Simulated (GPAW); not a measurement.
# SnAs (Fm-3m) in GPAW: single point with r2SCAN

Aim: the single point of SnAs with r2SCAN.

Program: GPAW 26.7.0. These are calculated values, not measurements. Logs are shortened: lines on timing, memory, paths and dates and some standing lists are left out, and cuts for length are marked. The log counts tension as positive stress, the text compression.

### Step 1. The structure

The structure is cubic, space group Fm-3m (No. 225). The conventional cell has a = 5.681 Å, b = 5.681 Å, c = 5.681 Å, α = 90.00°, β = 90.00°, γ = 90.00°. Sn (site symmetry m-3m) has 6 As at 2.84 Å as nearest neighbours. As (site symmetry m-3m) has 6 Sn at 2.84 Å as nearest neighbours.

### Step 2. Single point, r2SCAN

The input, run.py:

```python
from ase import Atoms
from ase.dft.bandgap import bandgap
from ase.io import write
from ase.units import GPa
from gpaw import GPAW, PW

atoms = Atoms(['Sn', 'As'],
              cell=[[0.0, 2.8405, 2.8405],
                    [2.8405, 0.0, 2.8405],
                    [2.8405, 2.8405, 0.0]],
              scaled_positions=[[0.0, 0.0, 0.0],
                                [0.5, 0.5, 0.5]],
              pbc=True)

calc = GPAW(mode=PW(400),
            xc='MGGA_X_R2SCAN+MGGA_C_R2SCAN',
            kpts={'size': (7, 7, 7), 'gamma': True},
            occupations={'name': 'fermi-dirac', 'width': 0.05},
            nbands=18,
            maxiter=120,
            txt='gpaw.txt')
atoms.calc = calc
energy = atoms.get_potential_energy()
forces = atoms.get_forces()
stress = atoms.get_stress()
calc.write('gs.gpw')
write('result.traj', atoms)
print(f'Energy: {energy:.6f} eV')
print('Forces (eV/A):')
print(forces.round(4))
print('Stress (GPa):', (stress / GPa).round(3))
print('Fermi level:', round(calc.get_fermi_level(), 4), 'eV')
print(f'Gap: {bandgap(calc)[0]:.4f} eV, direct: {bandgap(calc, direct=True)[0]:.4f} eV')
```

Potentials or basis: GPAW PAW data sets (gpaw-data 1.2.1), pw.

On the command line:

```bash
$ OMP_NUM_THREADS=1 python run.py
```

gpaw.txt:

```text
__  _  _
 | _ |_)|_||  |
 |__||  | ||/\| - 26.7.0

Input parameters:
  mode=PW(ecut=400.0),
  kpts=MonkhorstPack(size=(7, 7, 7), gamma=True),
  maxiter=120,
  nbands=18,
  occupations=Occupations(name='fermi-dirac', width=0.05),
  xc=XC(name='MGGA_X_R2SCAN+MGGA_C_R2SCAN')

Diagonalizing LCAO Hamiltonian
Converting LCAO to pw mode

                As

       Sn

Atoms  # Å, Bohr magnetons
|   | symbol |        x |        y |        z |    initial magnetic moments |
|---|--------|----------|----------|----------|-----------------------------|
| 0 |     Sn | 0.000000 | 0.000000 | 0.000000 | ( 0.0000,  0.0000,  0.0000) |
| 1 |     As | 2.840500 | 2.840500 | 2.840500 | ( 0.0000,  0.0000,  0.0000) |

Unit cell  # Å
| periodic |        x |        y |        z |  lengths |    angles |
|----------|----------|----------|----------|----------|-----------|
|      yes | 0.000000 | 2.840500 | 2.840500 | 4.017074 | 60.000000 |
|      yes | 2.840500 | 0.000000 | 2.840500 | 4.017074 | 60.000000 |
|      yes | 2.840500 | 2.840500 | 0.000000 | 4.017074 | 60.000000 |

Number of symmetries: 48
Symmetry operations  # r_c * U_cc + t_c -> r_c
|    | kind |            matrix            |
|----|------|------------------------------|
|  0 |  σ   |  1, 0, 0,  1, 0,-1,  1,-1, 0 |
|  1 |  C2  |  1, 0, 0,  1,-1, 0,  1, 0,-1 |
|  2 |  E   |  1, 0, 0,  0, 1, 0,  0, 0, 1 |
|  3 |  σ   |  1, 0, 0,  0, 0, 1,  0, 1, 0 |
|  4 |  C4  |  1, 0,-1,  1, 0, 0,  1,-1, 0 |
|  5 |  S6  |  1, 0,-1,  1,-1, 0,  1, 0, 0 |
|  6 |  σ   |  1, 0,-1,  0, 1,-1,  0, 0,-1 |
|  7 |  C3  |  1, 0,-1,  0, 0,-1,  0, 1,-1 |
|  8 |  S6  |  1,-1, 0,  1, 0, 0,  1, 0,-1 |
|  9 |  C4  |  1,-1, 0,  1, 0,-1,  1, 0, 0 |
| 10 |  C3  |  1,-1, 0,  0,-1, 1,  0,-1, 0 |
| 11 |  σ   |  1,-1, 0,  0,-1, 0,  0,-1, 1 |
| 12 |  σ   |  0, 1, 0,  1, 0, 0,  0, 0, 1 |
| 13 |  C4  |  0, 1, 0,  0, 1,-1, -1, 1, 0 |
| 14 |  C3  |  0, 1, 0,  0, 0, 1,  1, 0, 0 |
| 15 |  S6  |  0, 1, 0, -1, 1, 0,  0, 1,-1 |
| 16 |  C2  |  0, 1,-1,  1, 0,-1,  0, 0,-1 |
| 17 |  σ   |  0, 1,-1,  0, 1, 0, -1, 1, 0 |
| 18 |  S4  |  0, 1,-1,  0, 0,-1,  1, 0,-1 |
| 19 |  C4  |  0, 1,-1, -1, 1, 0,  0, 1, 0 |
| 20 |  C3  |  0, 0, 1,  1, 0, 0,  0, 1, 0 |
| 21 |  σ   |  0, 0, 1,  0, 1, 0,  1, 0, 0 |
| 22 |  S6  |  0, 0, 1,  0,-1, 1, -1, 0, 1 |
| 23 |  C4  |  0, 0, 1, -1, 0, 1,  0,-1, 1 |
| 24 |  S4  |  0, 0,-1,  1, 0,-1,  0, 1,-1 |
| 25 |  C3  |  0, 0,-1,  0, 1,-1,  1, 0,-1 |
| 26 |  C2  |  0, 0,-1,  0,-1, 0, -1, 0, 0 |
| 27 |  S6  |  0, 0,-1, -1, 0, 0,  0,-1, 0 |
| 28 |  S4  |  0,-1, 1,  1,-1, 0,  0,-1, 0 |
| 29 |  C4  |  0,-1, 1,  0, 0, 1, -1, 0, 1 |
| 30 |  C2  |  0,-1, 1,  0,-1, 0,  1,-1, 0 |
| 31 |  σ   |  0,-1, 1, -1, 0, 1,  0, 0, 1 |
| 32 |  C3  |  0,-1, 0,  1,-1, 0,  0,-1, 1 |
| 33 |  S6  |  0,-1, 0,  0, 0,-1, -1, 0, 0 |
| 34 |  S4  |  0,-1, 0,  0,-1, 1,  1,-1, 0 |
| 35 |  C2  |  0,-1, 0, -1, 0, 0,  0, 0,-1 |
| 36 |  C2  | -1, 1, 0,  0, 1, 0,  0, 1,-1 |
| 37 |  S6  | -1, 1, 0,  0, 1,-1,  0, 1, 0 |
| 38 |  S4  | -1, 1, 0, -1, 0, 1, -1, 0, 0 |
| 39 |  C3  | -1, 1, 0, -1, 0, 0, -1, 0, 1 |
| 40 |  S6  | -1, 0, 1,  0, 0, 1,  0,-1, 1 |
| 41 |  C2  | -1, 0, 1,  0,-1, 1,  0, 0, 1 |
| 42 |  C3  | -1, 0, 1, -1, 1, 0, -1, 0, 0 |
| 43 |  S4  | -1, 0, 1, -1, 0, 0, -1, 1, 0 |
| 44 |  C2  | -1, 0, 0,  0, 0,-1,  0,-1, 0 |
| 45 |  i   | -1, 0, 0,  0,-1, 0,  0, 0,-1 |
| 46 |  σ   | -1, 0, 0, -1, 1, 0, -1, 0, 1 |
| 47 |  C2  | -1, 0, 0, -1, 0, 1, -1, 1, 0 |

BZ-sampling:
  Number of BZ points: 343
  Number of IBZ points: 20

  Monkhorst-Pack size: [7, 7, 7]
  Monkhorst-Pack shift: [0, 0, 0]

K-points  # in reciprocal-cell coordinates
|     |                                coordinates |     weight |
|-----|--------------------------------------------|------------|
|   0 | (  0.00000000,   0.00000000,   0.00000000) | 0.00291545 |
|   1 | (  0.14285714,   0.14285714,   0.00000000) | 0.01749271 |
|   2 | (  0.14285714,   0.14285714,   0.14285714) | 0.02332362 |
|   3 | (  0.28571429,   0.14285714,   0.14285714) | 0.03498542 |
|   4 | (  0.28571429,   0.28571429,   0.00000000) | 0.01749271 |
|   5 | (  0.28571429,   0.28571429,   0.14285714) | 0.06997085 |
|   6 | (  0.28571429,   0.28571429,   0.28571429) | 0.02332362 |
|   7 | (  0.42857143,  -0.28571429,  -0.28571429) | 0.03498542 |
|   8 | (  0.42857143,   0.28571429,  -0.42857143) | 0.13994169 |
|   9 | (  0.42857143,   0.28571429,  -0.28571429) | 0.06997085 |
| ... |                                            |            |
|  19 | (  0.42857143,   0.42857143,   0.42857143) | 0.02332362 |

Plane wave coefficients: 869
Cutoff: 400.0 eV

Spin-components: 1 (collinear spins)
Bands:           18
Projectors:      11
Spin-degeneracy: 2
Datatype:        complex128

Parallelization:
  kpt:    1
  domain: 1
  band:   1

Density:
  Valence electrons: 19.0
  Components: 1
  Grid points: [20 20 20]
  Charge: 0.0  # |e|

Potential:
  Grid points: [20 20 20]

species:
  Sn:
    name:    Tin
    Z:       50.0
    valence: 14
    core:    36
    charge:  0.0  # [|e|]
    compensation charges:
      type: gauss
      rc: 0.38  # [Å]
      lmax: 2
    cutoffs:
      filter: 2.23  # [Å]
      core: 2.35  # [Å]
    projectors
    | kind |    occ | energy [eV] | rcut [Å] |
    |------|--------|-------------|----------|
    |   5s |  2.000 |     -10.538 |    1.201 |
    |   5p |  2.000 |      -3.696 |    1.270 |
    |   4d | 10.000 |     -25.845 |    1.185 |
    |    s |        |      16.674 |    1.201 |
    |    p |        |      23.515 |    1.270 |
    |    d |        |       1.367 |    1.185 |

    Using partial waves for Sn as LCAO basis

  As:
    name:    Arsenic
    Z:       33.0
    valence: 5
    core:    28
    charge:  0.0  # [|e|]
    compensation charges:
      type: gauss
      rc: 0.33  # [Å]
      lmax: 2
    cutoffs:
      filter: 1.87  # [Å]
      core: 2.96  # [Å]
    projectors
    | kind |    occ | energy [eV] | rcut [Å] |
    |------|--------|-------------|----------|
    |   4s |  2.000 |     -14.487 |    1.058 |
    |   4p |  3.000 |      -5.196 |    1.058 |
    |    s |        |      12.725 |    1.058 |
    |    p |        |      22.016 |    1.058 |
    |    d |        |       0.000 |    1.058 |

    Using partial waves for As as LCAO basis

Reference energy: -229513.666907  # eV

eigensolver:
  PPCG
  Converge bands: occupied
  niter=2

density mixing:
  MSR1-Mixer
  Pratt-step length: 0.05
  Maximum mixing coefficient: 0.75
  Old densities: 10
  SVD Regularization: 0.005
  Good broyden scale: 1.0
  Trust region scale: 1.0
  Backstep threshold: 4.0
  History deletion threshold: 6.0
  Fourier metric: weight=20.0, sigma=0.015

occupation numbers:
  Fermi-Dirac:
    width: 0.0500  # eV

poisson solver:
  ecut: 3200.0  # eV

xc functional:
  name: MGGA_X_R2SCAN+MGGA_C_R2SCAN with 2 nearest neighbor stencil

convergence criteria:
- Maximum [total energy] change in last 3 cyles: 0.0005 eV / valence electron
- Maximum integral of absolute [dens]ity change: 0.0001 electrons / valence electron
- Maximum integral of absolute [eigenst]ate change: 4e-08 eV^2 / valence electron
maximum number of iterations: 120

SCF iterations
|iter     | |      energy | eigst |  dens |
|---------|-|-------------|-------|-------|
|iter:   1| |  -33.976133 | -0.25 |       |
|iter:   2| |  -31.850537 | -1.37 | -1.38 |
|iter:   3| |-206848.217167 | +4.85 | -1.34 |
|iter:   4| |  -15.166676 | +1.84 | +1.64 |
|iter:   5| |  -31.755637 | +0.54 | -0.80 |
|iter:   6| |  -31.834061 | -1.50 | -1.81 |
|iter:   7| |  -31.832580 | -3.32 | -2.09 |
|iter:   8| |  -31.832152c| -4.74 | -2.53 |
|iter:   9| |  -31.832135c| -5.16 | -2.78 |
|iter:  10| |  -31.832134c| -6.05 | -3.21 |
|iter:  11| |  -31.832133c| -6.40 | -3.40 |
|iter:  12| |  -31.832133c| -7.51c| -3.67 |
|iter:  13| |  -31.832134c| -7.69c| -3.85 |
|iter:  14| |  -31.832135c| -7.78c| -4.09c|

Converged in 14 steps
Energy contributions relative to reference atoms: (reference = -229513.666907)

Energy contributions:
  Kinetic:          22.114203
  Coulomb:         -19.664933
  Zero:             -0.141274
  External:          0.000000
  Xc:              -34.135224
  Entropy:          -0.009816
  Spinorbit:         0.000000
  ----------------------------
  Free energy:     -31.837044
  Extrapolated:    -31.832135

dipole moment: (-19.042180, -19.042180, -19.042180)  # |e|*Ang

Fermi level: 7.587
Eigenvalues  # (at kpt = [0.000, 0.000, 0.000])
| band index |      eig [eV] | occ [0-2] |
|------------|---------------|-----------|
|          0 |       -14.861 |     2.000 |
|        ... |               |           |
|          2 |       -14.833 |     2.000 |
|          3 |       -14.833 |     2.000 |
|          4 |       -14.833 |     2.000 |
|          5 |        -6.513 |     2.000 |
|          6 |         5.196 |     2.000 |
|          7 |         6.148 |     2.000 |
[... 8 lines left out ...]
|         16 |        16.288 |     0.000 |
|         17 |        16.788 |     0.000 |

No gap
No difference between direct/indirect transitions

Forces  # eV/Ang
|        x |        y |        z |
|----------|----------|----------|
| -0.00000 | -0.00000 | -0.00000 |  # Sn   0
|  0.00000 | -0.00000 |  0.00000 |  # As   1

Stress tensor  # eV/Ang^3
|         x |         y |         z |
|-----------|-----------|-----------|
| -0.001467 |  0.000000 |  0.000000 |
|  0.000000 | -0.001467 |  0.000000 |
|  0.000000 |  0.000000 | -0.001467 |

# Writing to gs.gpw (mode='')
```

Wall time 20 s (1 thread of Arm Neoverse V2, shared host); peak memory 0.26 GiB.

These settings aren't checked as converged: the numbers below hold their error.

Results:

```
Free energy            : -31.8370 eV
Pressure               : 0.2 GPa
Band gap on the k mesh : none (metal or under the smearing width)
```

Caveat: the cutoff is short for stress and forces, so pressures can be off by a GPa or more; the PAW data sets were made with another functional, which shifts forces and pressure a little.
